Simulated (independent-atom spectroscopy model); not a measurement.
# Characterising BaMn2P2 on paper

Ahead of a measurement on BaMn2P2, estimate its X-ray refractive index, its thin-foil X-ray spectrum, its core-loss edges and its fluorescence spectrum.

The numbers are computed with independent-atom spectroscopy model (version 2): independent atoms, textbook formulas over atomic cross sections; no chemical shifts or fine structure; level and line energies, yields and scattering factors come from tables.

## Step 1: What is given

| Item | Value |
| --- | --- |
| formula | BaMn2P2 |
| density | 4.824 g/cm³ (from a deposited cell) |
| molar mass | 309.15 g/mol |
| atoms per volume | 47.0 per nm³ |

```csv
element,atoms (%),mass (%)
Ba,20.0,44.4
Mn,40.0,35.5
P,40.0,20.0
```

## Step 2: Optical constants in the X-ray range

Model: refractive index n = 1 - delta + i beta from Henke atomic scattering factors, independent atoms (rough under about 100 eV); 1/e length of the intensity, critical angle sqrt(2 delta) where beta is under 0.3 delta.

Settings:

```json
{
  "elements": ["Ba", "Mn", "P"],
  "counts": [1, 2, 2],
  "density": 4.824,
  "photon_energy": [183.3, 242.0, 676.8, 1430.0, 1486.7, 2984.3, 3140.0, 6250.0, 8047.8, 12398.4]
}
```

Units: density in g/cm³, photon_energy in eV.

## Step 3: X-ray lines from a thin foil

Model: thin-foil X-ray emission: photons = atoms x relativistic binary-encounter-Bethe cross section (averaged denominator) with Coster-Kronig feeding x tabulated yield and branching; no absorption or detector response; main K, L (from Ca) and M (from Gd) lines over 0.5 percent, close pairs merged.

Settings:

```json
{
  "elements": ["Ba", "Mn", "P"],
  "counts": [1, 2, 2],
  "density": 4.824,
  "beam_energy": 100.0,
  "range_end": 20
}
```

Units: density in g/cm³, beam_energy in keV, range_end in keV.

## Step 4: Core-loss edges

Model: core-loss signal of a thin specimen = atoms x partial cross section (first Born, Dirac-Hartree-Slater continuum), each subshell from its own tabulated edge; single scattering, no white lines; K, p, d and f edges from 35 to 3200 eV, the lower partner alone where a pair is split widely.

Settings:

```json
{
  "elements": ["Ba", "Mn", "P"],
  "counts": [1, 2, 2],
  "density": 4.824,
  "beam_energy": 100,
  "collection_angle": 50,
  "window": 100
}
```

Units: density in g/cm³, beam_energy in keV, collection_angle in mrad, window in eV.

## Step 5: Fluorescence lines

Model: primary fluorescence of a thick sample under monochromatic X-rays (Sherman equation, cascade cross sections of xraylib); no secondary enhancement or detector response; lines over 1 keV and 0.3 percent, close pairs merged; depth is the 1/e depth of the way in and out.

Settings:

```json
{
  "elements": ["Ba", "Mn", "P"],
  "counts": [1, 2, 2],
  "density": 4.824,
  "photon_energy": 40.0,
  "incidence_angle": 45,
  "take_off_angle": 45
}
```

Units: density in g/cm³, photon_energy in keV, incidence_angle in degrees, take_off_angle in degrees.

Q: Predict the outcome of this session. Wanted: strongest thin-foil line; strongest loss edge; strongest fluorescence line; depth of that line.

**Answer**, as computed:

| quantity | value |
| --- | --- |
| δ, β at 12398 eV | 5.78e-06, 3.16e-07 |
| 1/e length at 12398 eV | 25.2 μm |
| critical angle there | 0.195° |
| strongest thin-foil line | Mn Kα1+2, 5.895 keV |
| strongest loss edge | P L23, 135.3 eV |
| strongest fluorescence line | Ba Kα1, 32.19 keV |
| depth of that line | 80.5 μm |

**Reading.** From 183.3 to 12398 eV the 1/e length grows by a factor of 280. The strongest feature of the thin-foil spectrum is Mn Kα1+2 at 5.895 keV. With 40 % of the atoms, Mn carries 54 % of the listed signal. P Kα1+2 follows closely at 94 %. In the loss spectrum the strongest is P L23 at 135.3 eV; P gives 39 % of the summed signal with 40 % of the atoms. Mn M23 follows closely at 85 %. The table's P 2p level lies about 5 eV above that of elemental phosphorus. The strongest feature of the fluorescence is Ba Kα1 at 32.19 keV. With 20 % of the atoms, Ba carries over 99 % of the listed signal. P shows nothing within the model's range and threshold. Bonding is absent from the model, so shifts and fine structure near edges are missing.
